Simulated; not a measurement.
**ZnS: stiffness from a series of strains**

```
CELL_PARAMETERS angstrom
3.81100 0.00000 0.00000
-1.90550 3.30042 0.00000
0.00000 0.00000 6.23400
ATOMIC_POSITIONS crystal
Zn 0.33333 0.66667 0.00000
Zn 0.66667 0.33333 0.50000
S 0.33333 0.66667 0.38500
S 0.66667 0.33333 0.88500
```

Atom numbers follow the list: Zn1, Zn2, S3, S4.

The cell is COD entry 9008878, as deposited and not checked against the literature; nothing was relaxed. It differs from other determinations.

All numbers below come from DFT, PBEsol, all-electron LAPW, scalar-relativistic.

Numerical set-up: a Γ-centred 8×8×5 k mesh, Fermi–Dirac smearing of 0.03 eV, basis error target 1 meV/atom, no spin polarisation.

The strain is applied along the Cartesian axes of the cell as listed (the other components stay zero). Fractional coordinates are held (clamped ions).

σ is the change of stress from the unstrained cell, whose pressure is -1.28 GPa (positive in compression); in σ tension is positive, so slopes are stress–strain coefficients at that pressure.

Only quantities that a quadratic follows smoothly over the whole series are listed; rougher ones are left out.

| εxx = εyy | σzz (GPa) | σxx (GPa) |
| --- | --- | --- |
| -0.0300 | -1.78 | -7.38 |
| -0.0200 | -1.13 | -4.62 |
| -0.0100 | -0.54 | -2.17 |
| 0.0000 | 0.00 | 0.00 |
| 0.0100 | 0.49 | 1.92 |
| 0.0300 | 1.37 | 5.11 |

Fit the series and read off the stiffness at zero strain.

Least-squares fits y = p0 + p1 x + p2 x² to the rows give σzz (GPa): p1 = 52.3, p2 = -230; σxx (GPa): p1 = 208, p2 = -1300. So C13 + C23 = 52 GPa and C11 + C12 = 208 GPa, for these axes.

One run, at εxx = εyy = 0.0200, is withheld. Predict its row.

The fits give 0.96, 3.65; the run gave 0.95, 3.62.

Cost: 7 timed runs behind this (inputs of 4 atoms) took 27 to 47 s of wall time each (median 29 s), on one thread of various AMD EPYC and Intel Xeon processors. Launch command: `dft run input.yaml --threads 1 --pin off --max-ram 6144MiB --backend cpu --events-out ev --progress --plain --runs-dir out`. The hosts were shared, and the program was a development build.
